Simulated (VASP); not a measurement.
# Si: band gap with a hybrid functional, by functional

Si, Fd-3m (no. 227), 2 atoms in the cell.

| Functional | Gap, path and mesh (eV) | Direct gap, path and mesh (eV) | Gap on the mesh (eV) | Direct gap at Γ (eV) | Time (s) |
|---|---|---|---|---|---|
| HSEsol | 1.10 | 3.31 | 1.24 | 3.31 | 152 |
| PBE0 | 1.82 | 3.99 | 1.97 | 3.99 | 131 |
| r2SCAN50 | 3.09 | 5.44 | 3.25 | 5.44 | 152 |
| r2SCAN-EpsX | 1.10 | 3.12 | 1.25 | 3.12 | 184 |

## Input of the first row

INCAR.step1:
```
SYSTEM = Si
PREC     = Accurate       ! precision mode
ENCUT    = 450            ! plane-wave cutoff, eV
EDIFF    = 1E-5           ! SCF threshold, eV
ISMEAR   = 0              ! smearing method
SIGMA    = 0.02           ! smearing width, eV
LREAL    = .FALSE.        ! projectors in reciprocal space
LASPH    = .TRUE.         ! aspherical terms in the spheres
GGA_COMPAT= .FALSE.      
ALGO     = Normal         ! electronic algorithm
NELM     = 150            ! most SCF steps
ISIF     = 2              ! what is computed and relaxed
LWAVE    = .TRUE.         ! write WAVECAR
LCHARG   = .FALSE.        ! write CHGCAR
GGA      = PE             ! functional
NBANDS   = 11             ! bands
KPAR     = 4             
```

INCAR.step2, as INCAR.step1 but for:
```
- EDIFF = 1E-5
- LWAVE = .TRUE.
- GGA = PE
+ EDIFF = 1E-6
+ LWAVE = .FALSE.
+ ISTART = 1
+ GGA = PS
+ LHFCALC = .TRUE.
+ HFSCREEN = 0.2
+ PRECFOCK = Fast
```

KPOINTS:
```
k-points
0
Gamma
  6 6 6
```

KPOINTS_OPT:
```
path GXWKGLUWLK,UX
6
line-mode
reciprocal
 0.0000000000  0.0000000000  0.0000000000  G
 0.5000000000  0.0000000000  0.5000000000  X

 0.5000000000  0.0000000000  0.5000000000  X
 0.5000000000  0.2500000000  0.7500000000  W

 0.5000000000  0.2500000000  0.7500000000  W
 0.3750000000  0.3750000000  0.7500000000  K

 0.3750000000  0.3750000000  0.7500000000  K
 0.0000000000  0.0000000000  0.0000000000  G

 0.0000000000  0.0000000000  0.0000000000  G
 0.5000000000  0.5000000000  0.5000000000  L

 0.5000000000  0.5000000000  0.5000000000  L
 0.6250000000  0.2500000000  0.6250000000  U

 0.6250000000  0.2500000000  0.6250000000  U
 0.5000000000  0.2500000000  0.7500000000  W

 0.5000000000  0.2500000000  0.7500000000  W
 0.5000000000  0.5000000000  0.5000000000  L

 0.5000000000  0.5000000000  0.5000000000  L
 0.3750000000  0.3750000000  0.7500000000  K

 0.6250000000  0.2500000000  0.6250000000  U
 0.5000000000  0.0000000000  0.5000000000  X
```

POSCAR:
```
Si
1.0
    0.0000000000      2.7218511865      2.7218511865
    2.7218511865      0.0000000000      2.7218511865
    2.7218511865      2.7218511865      0.0000000000
Si
2
Direct
    0.5000000000      0.5000000000      0.5000000000
    0.7500000000      0.7500000000      0.7500000000
```

Commands (each step's output is kept before the next begins):
```
cat potpaw_PBE.64/Si/POTCAR > POTCAR
cp INCAR.step1 INCAR
mpirun -np 4 vasp_std > vasp.out
cp INCAR.step2 INCAR
mpirun -np 4 vasp_std > vasp.out
```

Changes of row 3 against the first:
```
(step 2)
- GGA = PS
- HFSCREEN = 0.2
+ METAGGA = R2SCAN
+ AEXX = 0.5
+ HFRCUT = -1
+ LMIXTAU = True
```

VASP 6.6.1 took 152 s on 4 cores (Intel Xeon Platinum 8259CL @ 2.50GHz (Skylake/Cascade Lake)), a shared host.
